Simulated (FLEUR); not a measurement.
# SiOs (Pm-3m) in FLEUR: single point with PW91

Aim: the single point of SiOs with PW91.

Everything below comes from runs of FLEUR MaX-R8.1 (patched build s14). Logs are shortened: lines on timing, memory, paths and dates and some standing lists are left out, and cuts for length are marked.

## 1. The crystal as given

The structure is cubic, space group Pm-3m (No. 221). Conventional cell: a = 2.938 Å, b = 2.938 Å, c = 2.938 Å, α = 90.00°, β = 90.00°, γ = 90.00°. Around Os (site symmetry m-3m) lie 8 Si at 2.54 Å. Si (site symmetry m-3m) is surrounded by 8 Os at 2.54 Å.

The cell comes from a database or a generator and needn't be the stable form of this composition.

## 2. Single point, PW91, spin-orbit coupling, no magnetisation

inp.xml reads:

```xml
<?xml version="1.0" encoding="UTF-8" standalone="no"?>
<fleurInput fleurInputVersion="0.39">
   <comment>
      SiOs                                                                                                
   </comment>
   <calculationSetup>
      <cutoffs Kmax="4.3" Gmax="13.3" GmaxXC="13.3" numbands="all"/>
      <scfLoop itmax="60" minDistance="0.00001" maxIterBroyd="15" imix="Anderson" alpha="0.05" precondParam="0.0" spinf="2.0"/>
      <coreElectrons ctail="T" frcor="F" kcrel="0" coretail_lmax="0"/>
      <xcFunctional name="pw91" relativisticCorrections="F"/>
      <magnetism jspins="1"/>
      <soc l_soc="T" theta="0.0" phi="0.0" spav="F"/>
      <expertModes spex="0" secvar="F"/>
      <geometryOptimization l_f="F" forcealpha="1.0" forcemix="BFGS" epsdisp="0.00001" epsforce="0.00001"/>
      <ldaU l_linMix="F" mixParam="0.05" spinf="1.0"/>
   </calculationSetup>
   <cell>
      <bzIntegration valenceElectrons="42.0" mode="hist" fermiSmearingEnergy="0.00183747">
         <kPointListSelection listName="default-1"/>
         <!-- k-points included here -->
         <xi:include xmlns:xi="http://www.w3.org/2001/XInclude" href="kpts.xml"> </xi:include>
      </bzIntegration>
      <!-- symmetry operations included here -->
      <xi:include xmlns:xi="http://www.w3.org/2001/XInclude" href="sym.xml"> </xi:include>
      <bulkLattice scale="1.0">
         <bravaisMatrix>
            <row-1>    5.5516166218625091     0.0000000000000000     0.0000000000000000</row-1>
            <row-2>    0.0000000000000000     5.5516166218625091     0.0000000000000000</row-2>
            <row-3>    0.0000000000000000     0.0000000000000000     5.5516166218625091</row-3>
         </bravaisMatrix>
      </bulkLattice>
   </cell>
   <atomSpecies>
      <species name="Osmium (Os)" element="Os" atomicNumber="76">
         <mtSphere radius="2.6" gridPoints="859" logIncrement="0.016"/>
         <atomicCutoffs lmax="10" lnonsphr="8"/>
         <electronConfig flipSpins="F">
            <coreConfig>(1s1/2) (2s1/2) (2p1/2) (2p3/2) (3s1/2) (3p1/2) (3p3/2) (4s1/2) (3d3/2) (3d5/2) (4p1/2) (4p3/2) (4d3/2) (4d5/2)</coreConfig>
            <valenceConfig>(5s1/2) (5p1/2) (5p3/2) (6s1/2) (4f5/2) (4f7/2) (5d3/2) (5d5/2)</valenceConfig>
            <stateOccupation state="(5d3/2)" spinUp="1.200000" spinDown="1.200000"/>
            <stateOccupation state="(5d5/2)" spinUp="1.800000" spinDown="1.800000"/>
         </electronConfig>
         <energyParameters s="6" p="6" d="5" f="5"/>
         <lo type="SCLO" l="0" n="5" eDeriv="0"/>
         <lo type="SCLO" l="1" n="5" eDeriv="0"/>
         <lo type="SCLO" l="1" n="5" eDeriv="1"/>
         <lo type="SCLO" l="3" n="4" eDeriv="0"/>
         <lo type="SCLO" l="3" n="4" eDeriv="1"/>
         <lo type="SCLO" l="2" n="5" eDeriv="2"/>
      </species>
      <species name="Silicon (Si)" element="Si" atomicNumber="14">
         <mtSphere radius="1.86" gridPoints="615" logIncrement="0.018"/>
         <atomicCutoffs lmax="7" lnonsphr="5"/>
         <electronConfig flipSpins="F">
            <coreConfig>(1s1/2)</coreConfig>
            <valenceConfig>(2s1/2) (2p1/2) (2p3/2) (3s1/2) (3p1/2) (3p3/2)</valenceConfig>
            <stateOccupation state="(3p1/2)" spinUp="0.333333" spinDown="0.333333"/>
            <stateOccupation state="(3p3/2)" spinUp="0.666667" spinDown="0.666667"/>
         </electronConfig>
         <energyParameters s="3" p="3" d="3" f="4"/>
         <lo type="SCLO" l="0" n="2" eDeriv="0"/>
         <lo type="SCLO" l="1" n="2" eDeriv="0"/>
         <lo type="SCLO" l="2" n="3" eDeriv="2"/>
         <lo type="SCLO" l="3" n="4" eDeriv="2"/>
      </species>
   </atomSpecies>
   <atomGroups>
      <atomGroup species="Osmium (Os)">
         <relPos label="                   1">.0000000000 .0000000000 .0000000000</relPos>
         <force calculate="T" relaxXYZ="TTT"/>
      </atomGroup>
      <atomGroup species="Silicon (Si)">
         <relPos label="                   2">1.000/2.000 1.000/2.000 1.000/2.000</relPos>
         <force calculate="T" relaxXYZ="TTT"/>
      </atomGroup>
   </atomGroups>
   <output dos="F" band="F" slice="F">
      <checks vchk="F" cdinf="F"/>
      <bandDOS minEnergy="-.5*Htr" maxEnergy="0.5*Htr" sigma="0.015" storeEVData="T"/>
      <vacuumDOS vacdos="F" integ="F" star="F" nstars="0" locx1="0.0" locy1="0.0" locx2="0.0" locy2="0.0" nstm="0" tworkf="0.0"/>
      <unfoldingBand unfoldBand="F" supercellX="1" supercellY="1" supercellZ="1"/>
      <plotting iplot="0" polar="F">
         <plot TwoD="T" vec1="  1.0  0.0  0.0" vec2="  0.0  1.0  0.0" vec3="  0.0  0.0  1.0" zero="  0.0  0.0  0.0" file="plot"/>
      </plotting>
      <chargeDensitySlicing numkpt="0" minEigenval="0.0" maxEigenval="0.0" nnne="0" pallst="F"/>
      <specialOutput eonly="F"/>
      <magneticCircularDichroism mcd="F" energyLo="-10.0" energyUp="0.0"/>
   </output>
  <!-- We include the file relax.xml here to enable relaxations (see documentation) -->
  <xi:include xmlns:xi="http://www.w3.org/2001/XInclude" href="relax.xml"> <xi:fallback/> </xi:include>
</fleurInput>
```

crystal.txt reads:

```
SiOs
&input cartesian=F /
2.9377890000  0.0000000000  0.0000000000
0.0000000000  2.9377890000  0.0000000000
0.0000000000  0.0000000000  2.9377890000
1.8897261246
1.0 1.0 1.0

2
76 0.0000000000  0.0000000000  0.0000000000
14 0.5000000000  0.5000000000  0.5000000000

&soc 0.0 0.0 /
&kpt div1=6 div2=6 div3=6 gamma=T /
```

Potentials or basis: all-electron, FLAPW.

On the command line:

```
> inpgen -f crystal.txt -profile fastHighL
> # inp.xml edited to the form shown
> fleur
```

The log of the run:

```text
Welcome to FLEUR        (www.flapw.de)
      MaX-Release 8.1          (www.max-centre.eu)

 ========== k-point set info ==========
 Selected k-point list: default-1
 k-point list type: mesh
 6 x 6 x 6
 Number of k points: 44

 ------------Calculation Setup---------------------------
 Number of OMP-threads    :            1
 Number of basis functions:          335
 Approximate size of matrices (H+S) per k-point:         0.002 GB
 --------------------------------------------------------
 Iteration:     1   Distance:      12.73097582 me/bohr^3
 Iteration:     2   Distance:      11.84337020 me/bohr^3
 Iteration:     3   Distance:       5.13755173 me/bohr^3
 Iteration:     4   Distance:       1.24159672 me/bohr^3
 Iteration:     5   Distance:       1.05837586 me/bohr^3
 Iteration:     6   Distance:       0.40850386 me/bohr^3
 Iteration:     7   Distance:       0.10541782 me/bohr^3
 Iteration:     8   Distance:       0.08211219 me/bohr^3
 Iteration:     9   Distance:       0.00834647 me/bohr^3
 Iteration:    10   Distance:       0.00700391 me/bohr^3
 Iteration:    11   Distance:       0.00141587 me/bohr^3
 Iteration:    12   Distance:       0.00034341 me/bohr^3
 Iteration:    13   Distance:       0.00008651 me/bohr^3
 Iteration:    14   Distance:       0.00000617 me/bohr^3

 ********************************************************************
 Run finished successfully
 Stop message:
   all done
 ********************************************************************
```

out.xml (last iteration):

```text
<iteration numberForCurrentRun="   14" overallNumber="   14">
         <energyParameters units="Htr">
            <atomicEP atomType="1" spin="1" branch="6s" branchLowest="-2.54" branchHighest="1.73" value="0.3670973957"/>
            <atomicEP atomType="1" spin="1" branch="6p" branchLowest="-1.02" branchHighest="2.59" value="0.5152371158"/>
            <atomicEP atomType="1" spin="1" branch="5d" branchLowest="-9.19" branchHighest="0.82" value="0.5030549353"/>
            <atomicEP atomType="1" spin="1" branch="5f" branchLowest="-1.09" branchHighest="2.66" value="0.7927031255"/>
            <loAtomicEP atomType="1" spin="1" branch="5s" branchLowest="-22.36" branchHighest="-2.54" value="-2.5452972964"/>
            <loAtomicEP atomType="1" spin="1" branch="5p" branchLowest="-16.47" branchHighest="-1.02" value="-1.0605219276"/>
            <loAtomicEP atomType="1" spin="1" branch="5p" branchLowest="-16.47" branchHighest="-1.02" value="-1.0605219276"/>
            <loAtomicEP atomType="1" spin="1" branch="4f" branchLowest="-9.99" branchHighest="-1.09" value="-1.0955026584"/>
            <loAtomicEP atomType="1" spin="1" branch="4f" branchLowest="-9.99" branchHighest="-1.09" value="-1.0955026584"/>
            <loAtomicEP atomType="1" spin="1" branch="5d" branchLowest="-9.19" branchHighest="0.82" value="0.4932553870"/>
            <atomicEP atomType="2" spin="1" branch="3s" branchLowest="-4.33" branchHighest="2.25" value="0.1360753422"/>
            <atomicEP atomType="2" spin="1" branch="3p" branchLowest="-2.71" branchHighest="2.73" value="0.2958201214"/>
            <atomicEP atomType="2" spin="1" branch="3d" branchLowest="-9.99" branchHighest="2.91" value="0.4749174941"/>
            <atomicEP atomType="2" spin="1" branch="4f" branchLowest="-9.99" branchHighest="5.76" value="0.6389408644"/>
            <loAtomicEP atomType="2" spin="1" branch="2s" branchLowest="-64.86" branchHighest="-4.33" value="-4.3337068959"/>
            <loAtomicEP atomType="2" spin="1" branch="2p" branchLowest="-9.99" branchHighest="-2.71" value="-2.7224057224"/>
            <loAtomicEP atomType="2" spin="1" branch="3d" branchLowest="-9.99" branchHighest="2.91" value="0.4749155331"/>
            <loAtomicEP atomType="2" spin="1" branch="4f" branchLowest="-9.99" branchHighest="5.76" value="0.6389397272"/>
         </energyParameters>
         <eigenvalues>
            <eigenvaluesAt spin="1" ikpt="1" k_x="0.00000000" k_y="0.00000000" k_z="0.00000000">
                      -4.3336712352       -4.3336712352       -2.7380468267       -2.7380468267       -2.7142877686
                      -2.7142877686       -2.7142874666       -2.7142874666       -2.5459272098       -2.5459272098
[... 126 lines left out ...]
            <state n="1" l="0" j="0.5" energy="-2710.4426654374" weight="1.0000000000"/>
            <state n="2" l="0" j="0.5" energy="-471.0427084449" weight="1.0000000000"/>
            <state n="2" l="1" j="0.5" energy="-450.9089664225" weight="1.0000000000"/>
            <state n="2" l="1" j="1.5" energy="-394.6134960220" weight="2.0000000000"/>
            <state n="3" l="0" j="0.5" energy="-108.9909795439" weight="1.0000000000"/>
            <state n="3" l="1" j="0.5" energy="-99.9962883919" weight="1.0000000000"/>
            <state n="3" l="1" j="1.5" energy="-87.7192889941" weight="2.0000000000"/>
            <state n="4" l="0" j="0.5" energy="-22.3587735121" weight="1.0000000000"/>
            <state n="3" l="2" j="1.5" energy="-72.6725284266" weight="2.0000000000"/>
            <state n="3" l="2" j="2.5" energy="-70.0136167049" weight="3.0000000000"/>
            <state n="4" l="1" j="0.5" energy="-18.5859999683" weight="1.0000000000"/>
            <state n="4" l="1" j="1.5" energy="-15.7011192581" weight="2.0000000000"/>
            <state n="4" l="2" j="1.5" energy="-9.5161734825" weight="2.0000000000"/>
            <state n="4" l="2" j="2.5" energy="-8.9819144152" weight="3.0000000000"/>
         </coreStates>
         <coreStates atomType="     2" atomicNumber=" 14" spin="1" kinEnergy="    185.6363163172" eigValSum="   -129.7226472720" lostElectrons=" 0.000000">
            <state n="1" l="0" j="0.5" energy="-64.8613236360" weight="1.0000000000"/>
         </coreStates>
         <allElectronCharges>
            <spinDependentCharge spin="1" total="90.0000000" interstitial="3.4753593" mtSpheres="86.5246407"/>
            <totalCharge value="90.0000000001"/>
         </allElectronCharges>
         <totalEnergy                                    value="   -17573.9311712707" units="Htr">
            <sumOfEigenvalues                            value="   -10735.7490258177">
               <coreElectrons value="-10689.2390221679"/>
               <valenceElectrons value="-46.5100036498"/>
            </sumOfEigenvalues>
            <densityCoulombPotentialIntegral value="-30174.1672744822"/>
            <densityEffectivePotentialIntegral value="-30649.7941543688"/>
            <chargeDenXCDenIntegral value="-364.0719153863"/>
            <FockExchangeEnergyValence value="0.0000000000"/>
            <FockExchangeEnergyCore value="0.0000000000"/>
            <atomTypeDependentContributions atomType="1">
               <electronNucleiInteractionDifferentMTs value="21651.3054635206"/>
               <MadelungTerm value="-33.9335458288"/>
            </atomTypeDependentContributions>
            <atomTypeDependentContributions atomType="2">
               <electronNucleiInteractionDifferentMTs value="339.7780979285"/>
               <MadelungTerm value="-11.8036399165"/>
            </atomTypeDependentContributions>
            <tkbTimesEntropy value="0.0001813609"/>
            <freeEnergy value="-17573.9313526317"/>
            <extrapolationTo0K value="-17573.9312619512"/>
         </totalEnergy>
         <densityConvergence units="me/bohr^3">
            <chargeDensity spin="1" distance="0.0000061714"/>
         </densityConvergence>
      </iteration>
```

Wall time 3.1 min (1 thread of Intel Xeon Platinum 8259CL at 2.50GHz (Skylake/Cascade Lake), shared host); peak memory 0.14 GiB.

What came out:

```
Free energy                                           : -478211.0339 eV
Band gap on the k mesh                                : none (metal or under the smearing width)
Valence electrons inside the program's atomic spheres : Os 29.09; Si 9.44 (radii Os 2.6, Si 1.86 bohr)
```

Core levels (eV from the Fermi level):
```
atom                                                                                                                                                                                                           levels
1 Os  1s1/2 -73772.3, 2s1/2 -12835.2, 2p1/2 -12287.3, 2p3/2 -10755.4, 3s1/2 -2983.2, 3p1/2 -2738.5, 3p3/2 -2404.4, 4s1/2 -625.8, 3d3/2 -1995.0, 3d5/2 -1922.6, 4p1/2 -523.2, 4p3/2 -444.7, 4d3/2 -276.4, 4d5/2 -261.8
2 Si                                                                                                                                                                                                    1s1/2 -1782.4
```
